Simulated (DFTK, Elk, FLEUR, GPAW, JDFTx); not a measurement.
## Equation of state of Nb under PBEsol

Space group Im-3m (No. 229). a = 3.328 Å, b = 3.328 Å, c = 3.328 Å, α = 90.00°, β = 90.00°, γ = 90.00°
```tsv
atom	site	symmetry	x	y	z
Nb	2a	m-3m	0.0000	0.0000	0.0000
```

The cell was scaled at fixed shape and fractions and run with GPAW, PAW data sets generated for this functional, cutoff 600 eV; PBEsol, k mesh 11 × 11 × 11 on the cell of 1 atom, fermi-dirac occupations of 0.05 eV, no spin polarisation, no spin-orbit coupling. Energies are those that the program minimises, any entropy of the smearing included. For a metal such a mesh isn't converged to the digits shown.

```csv
V (Å³/atom),energy over the lowest row (meV/atom)
17.3224,0.40
17.6910,0.00
18.0595,7.97
18.4281,23.66
18.7967,46.39
19.1652,?
19.5338,110.49
```

Fit the third-order Birch-Murnaghan form, give V0, B0 and B′, and predict the energy left open.

With y = (V0/V)^(2/3), E = E0 + (9 V0 B0/16) [(y - 1)³ B′ + (y - 1)² (6 - 4y)]. Least squares through the rows shown give V0 = 17.5229 Å³/atom, E0 = -0.91 meV, B0 = 181.2 GPa (1 eV/Å³ = 160.218 GPa) and B′ = 3.32, with a largest miss of 0.02 meV. At V = 19.1652 the form with these constants gives 75.51 meV; the run gave 75.53 meV an atom. Other set-ups at this level, from all their volumes (Å³/atom, GPa): DFTK, PseudoDojo SR PBEsol 0.4.1 standard (PBEsol): V0 17.609, B0 181.2; Elk, all-electron APW+lo, large basis: V0 17.594, B0 181.4; FLEUR, all-electron, FLAPW: V0 17.592, B0 181.2; JDFTx, PseudoDojo-SR-PBEsol-0.4.1-standard: V0 17.618, B0 180.9. Measured volume: 17.98 Å³/atom at 291.15 K (a printed reference work), so the fit lies -2.5 % from it. The runs are for a static lattice.

Wall-clock times, where recorded: PBEsol equation of state in GPAW, 66 s on one thread of Arm Neoverse V2. The times give a sense of scale. The hosts were shared with other jobs.
